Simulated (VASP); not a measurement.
# Ion-clamped dielectric tensor: k mesh in 8 series

VASP 6.6.1, ion-clamped dielectric tensor. Wanted: ion-clamped dielectric constant, mean within 1 %; Born charges within 0.02 e.

Each entry is the loosest tested value from which on all tighter ones lie within half of the tolerance of the tightest run of that material's series.

| Material | Functional | Ion-clamped dielectric constant, mean: mesh (spacing, 1/Å) | Born charges: mesh (spacing, 1/Å) |
|---|---|---|---|
| PbTe (Fm-3m) | LDA | 14 × 14 × 14 (0.12) | > 14 × 14 × 14 (< 0.12) |
| PbTe (Fm-3m) | PBE | 10 × 10 × 10 (0.17) | 14 × 14 × 14 (0.12) |
| BAs (F-43m) | PBEsol | 12 × 12 × 12 (0.19) | 8 × 8 × 8 (0.28) |
| BaTe (Fm-3m) | PBE | 8 × 8 × 8 (0.19) | 8 × 8 × 8 (0.19) |
| MgO (Fm-3m) | LDA | 8 × 8 × 8 (0.33) | ≤ 6 × 6 × 6 (≥ 0.44) |
| BN (F-43m) | LDA | 8 × 8 × 8 (0.38) | 8 × 8 × 8 (0.38) |
| BN (F-43m) | PBE | 8 × 8 × 8 (0.38) | 8 × 8 × 8 (0.38) |
| BN (F-43m) | PBEsol | 8 × 8 × 8 (0.38) | 8 × 8 × 8 (0.38) |

A ≤ means that even the loosest run tried was enough; a > means that the value before the tightest run was still off, so the need isn't settled.

The spacing is the largest over the three reciprocal axes, with the factor 2π.

## The tuned input of one series: BaTe (Fm-3m), ion-clamped dielectric tensor

PBE, ion-clamped dielectric tensor and Born charges; PAW potentials Ba_sv, Te (PBE set).

INCAR:
```
SYSTEM = BaTe
PREC = Accurate
ENCUT = 180
EDIFF = 1E-4
ISMEAR = 0
SIGMA = 0.02
LREAL = .FALSE.
LASPH = .TRUE.
ALGO = Normal
NELM = 120
LWAVE = .FALSE.
LCHARG = .FALSE.
GGA = PE
LEPSILON = .TRUE.
KPAR = 2
```

KPOINTS:
```
Automatic mesh
0
Gamma
  8 8 8
  0 0 0
```

POSCAR:
```
BaTe
1.0
    0.0000000000      3.5441706565      3.5441706565
    3.5441706565      0.0000000000      3.5441706565
    3.5441706565      3.5441706565      0.0000000000
Ba Te
1 1
Direct
    0.0000000000      0.0000000000      0.0000000000
    0.5000000000      0.5000000000      0.5000000000
```

Commands:
```
cat potpaw_PBE.64/Ba_sv/POTCAR potpaw_PBE.64/Te/POTCAR > POTCAR
mpirun -np 2 vasp_std > vasp.out
```

Wall time of the runs with 2 atoms in the input: PBEsol relaxation (2 runs), 7.1 to 15 min each; LDA relaxation (3 runs), 5.2 to 93 min each; PBE relaxation (3 runs), 30 to 73 min each. They ran on 2 MPI ranks of various AMD EPYC and Intel Xeon processors. The times give a sense of scale, and aren't a controlled comparison. The hosts were shared with other jobs, which can slow a run.
